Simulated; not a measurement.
# MoS2: band structure with r2SCAN

The system is MoS2, a slab with vacuum.

```xyz
6
Lattice="3.1845 0.0000 0.0000 -1.5923 2.7579 0.0000 0.0000 0.0000 21.6705" Properties=species:S:1:pos:R:3 pbc="T T T"
Mo    0.0000    1.8386   18.4451
Mo    1.5923    0.9193    3.2254
S     1.5923    0.9193   16.8949
S     0.0000    1.8386    1.6741
S     1.5923    0.9193   19.9965
S     0.0000    1.8386    4.7756
```

```
Program             : unnamed code
Task                : band structure
Functional          : r2SCAN
Potentials or basis : all-electron LAPW, scalar-relativistic
Cutoff              : 241 eV (chosen from the basis error)
Basis error allowed : 0.002 eV/atom
k mesh              : 10 × 10 × 2
Occupations         : fermi-dirac, width 0.05 eV
Spin                : no spin polarisation
```

The largest force is 0.035 eV/Å and the band gap on the k mesh is 1.47 eV, indirect (least direct gap 2.00 eV). The band gap along the path is 1.33 eV, indirect (least direct gap 1.74 eV).

Forces in eV/Å, atoms in the order of the input:
```
Mo   0.000  0.000  0.005
Mo   0.000  0.000 -0.005
S    0.000  0.000 -0.035
S    0.000  0.000 -0.022
S    0.000  0.000  0.022
S    0.000  0.000  0.035
```

Stress tensor (GPa, compression positive):
```
0.04 0.00 0.00
0.00 0.04 0.00
0.00 0.00 0.19
```

Levels at the corners of the path, in eV from the valence-band top:
| point | band 54 | band 55 | band 56 | band 57 | band 58 | band 59 | band 60 | band 61 | band 62 | band 63 |
| --- | --- | --- | --- | --- | --- | --- | --- | --- | --- | --- |
| Γ | -2.05 | -2.05 | -1.84 | -0.49 | 0.00 | 2.54 | 2.54 | 2.54 | 2.54 | 2.78 |
| M | -2.34 | -1.55 | -1.50 | -1.06 | -1.03 | 1.96 | 1.97 | 2.46 | 2.54 | 3.64 |
| K | -3.40 | -2.65 | -2.65 | -0.46 | -0.41 | 1.33 | 1.33 | 2.73 | 3.09 | 3.36 |
| Γ | -2.05 | -2.05 | -1.84 | -0.49 | 0.00 | 2.54 | 2.54 | 2.54 | 2.54 | 2.78 |
| A | -2.05 | -2.05 | -1.84 | -0.49 | 0.00 | 2.54 | 2.54 | 2.54 | 2.54 | 2.78 |
| L | -2.34 | -1.55 | -1.50 | -1.06 | -1.03 | 1.96 | 1.97 | 2.46 | 2.54 | 3.64 |
| H | -3.40 | -2.65 | -2.65 | -0.46 | -0.41 | 1.33 | 1.33 | 2.73 | 3.09 | 3.36 |
| A | -2.05 | -2.05 | -1.84 | -0.49 | 0.00 | 2.54 | 2.54 | 2.54 | 2.54 | 2.78 |

It took 73 s on 4 threads of Intel(R) Xeon(R) Processor @ 2.50GHz (Skylake/Cascade Lake), on a shared host, peak memory 0.94 GiB.

r2SCAN opens gaps a little over a GGA but as a rule still falls short of measured ones.
